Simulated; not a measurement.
## MgH2O2 on a mismatched substrate

Level of theory: DFT PBE, scalar-relativistic, plane waves, PAW. (420 eV cutoff, 12×12×6 k-mesh, Gaussian smearing of 0.02 eV, no spin polarisation)

The relaxed crystal:

```xyz
5
Lattice="3.1906 0.0000 0.0000 -1.5953 2.7631 0.0000 0.0000 0.0000 4.8269" Properties=species:S:1:pos:R:3 pbc="T T T"
Mg    0.0000    0.0000    0.0000
H     1.5953    0.9210    2.8181
H     0.0000    1.8421    2.0088
O     1.5953    0.9210    3.7864
O     0.0000    1.8421    1.0405
```

The a-b plane is strained alike in both directions, as on a substrate, while c and the atoms relax within the symmetry that the strain leaves. Stress is positive in compression; energies are free energies at the smearing used, per atom.

```csv
strain (%),c (Å),σ in plane (GPa),ΔE (meV/atom)
-6.0,4.9637,14.20,40.98
-4.0,4.9139,8.76,17.39
-2.0,4.8720,4.05,4.12
+0.0,4.8269,0.00,0.00
+2.0,4.7953,-3.48,3.81
+4.0,4.7581,-6.45,14.63
+6.0,4.7232,-8.98,31.64
```

Problem. Get the biaxial modulus twice, from the stresses and from the energies of the innermost pair.

Solution. From stress: M = −Δσ/Δε = (4.05 − (-3.48)) / 0.040 = 188 GPa. Two in-plane directions each store σε/2, so the energy density is Mε²: M = (mean ΔE)/(V ε²) = 3.96 meV / (8.511 Å³ × 0.020²) × 0.16022 GPa Å³/meV = 186 GPa. The two agree.

Problem. How well does Mε², with M from the stresses, predict the outermost points?

Solution. 36.0 meV predicted against 41.0 computed at -6.0 %; 36.0 meV predicted against 31.6 computed at +6.0 %. Compression costs more than stretching, the usual sign of bonds that stiffen as they shorten.

Problem. How does c respond, and up to what thickness can a film with 1 % or 2 % misfit stay coherent on a thick substrate?

Solution. c answers with ε_c = −0.40 ε. In an isotropic solid that ratio is 2ν/(1 − ν), so ν = r/(2 + r) = 0.17. A film of thickness h stores Mε²h per area, 18.8 mJ/m² per nm at 1 %. The Matthews–Blakeslee balance for pure edge misfit dislocations, h = b/(8πf(1 + ν)) × (ln(h/b) + 1), with b taken as the in-plane vector a = 3.19 Å, solved by iteration, gives 3.8 nm at f = 1 % and 1.3 nm at 2 %. This is an isotropic estimate in which the moduli cancel; the real Burgers vector, glide system, anisotropy and slow kinetics can shift it by a factor of a few, mostly upward.

Cost: 14 of the runs behind this (inputs of 5 atoms) took 1.6 to 20 s of wall time each (median 3.1 s), on one thread of Intel Xeon 6975P-C (Granite Rapids). For example: PBE single point, 1.6 s; PBE cell relaxation (6 runs), 13 to 20 s each. Launch command: `dft run input.yaml --threads 1 --pin off --max-ram 2560MiB --backend cpu --events-out ev --progress --plain --runs-dir out`. The times give a sense of scale, and aren't a controlled comparison. The hosts were shared, and the program was a development build.
